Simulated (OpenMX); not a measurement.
Runs of OpenMX 3.8.5 on ZnSe (Stilleite). It takes space group F-43m (No. 216, cubic). Conventional cell: a = 5.668 Å, b = 5.668 Å, c = 5.668 Å, α = 90.00°, β = 90.00°, γ = 90.00°. Se (site symmetry -43m) is surrounded by 4 Zn at 2.45 Å. Around Zn (site symmetry -43m) lie 4 Se at 2.45 Å. 

```csv
task,potentials or basis,spin,cell,k mesh,SCF threshold,gap on the mesh (eV),pressure (GPa),largest force (eV/Å)
band structure,"OpenMX 2013 PBE set, Se7.0-s3p2d2, Zn6.0H-s3p2d2, grid cutoff 500 Ry","non-collinear, zero start, SOC",as given,7 × 7 × 7,1e-07 Ha,1.47,-,-
single point,"OpenMX 2013 PBE set, Se7.0-s3p2d2, Zn6.0H-s3p2d2, grid cutoff 700 Ry",off,"atom 2 moved by [0.0, -0.0212, -0.0212] A",7 × 7 × 7,1e-08 Ha,1.56,-,0.20
single point,"OpenMX 2013 PBE set, Se7.0-s3p2d2, Zn6.0H-s3p2d2, grid cutoff 700 Ry",off,"atom 2 moved by [0.0, 0.0212, 0.0212] A",7 × 7 × 7,1e-08 Ha,1.57,-,0.19
single point,"OpenMX 2013 PBE set, Se7.0-s3p2d2, Zn6.0H-s3p2d2, grid cutoff 700 Ry",off,"atom 1 moved by [0.0, 0.0212, 0.0212] A",7 × 7 × 7,1e-08 Ha,1.56,-,0.20
single point,"OpenMX 2013 PBE set, Se7.0-s3p2d2, Zn6.0H-s3p2d2, grid cutoff 700 Ry",off,"atom 1 moved by [0.0, -0.0212, -0.0212] A",7 × 7 × 7,1e-08 Ha,1.57,-,0.19
band structure,"OpenMX 2013 PBE set, Se7.0-s3p2d2, Zn6.0H-s3p2d2, grid cutoff 500 Ry",off,as given,9 × 9 × 9,1e-08 Ha,1.61,(a),-
single point,"OpenMX 2013 PBE set, Se7.0-s3p2d2, Zn6.0H-s3p2d2, grid cutoff 700 Ry",off,as given,7 × 7 × 7,1e-08 Ha,(b),4.6,-
```

Alike in all rows: level PBE; smearing fermi-dirac 0.05 eV.

Problem. Estimate the missing entries.

Solution. (a) 4.8; (b) 1.60.

Caveats: the basis of atomic orbitals isn't converged, which shifts pressures, moduli and gaps; total energies with and without spin-orbit coupling shouldn't be compared in this program (some runs).

A k mesh can miss the band edges, and rows without SOC leave out spin-orbit coupling on Se.

Wall time of the runs with 2 atoms in the input: PBE band structure, 56 s on one thread of Arm Neoverse V2; PBE single point (5 runs), 72 to 77 s each on one thread of Arm Neoverse V1; PBE band structure with spin-orbit coupling, 2.3 min on one thread of Arm Neoverse V2. Launch command: `openmx ZnSe.dat -nt 1 > ZnSe.std`. This isn't a like-for-like benchmark. The hosts were shared with other jobs.
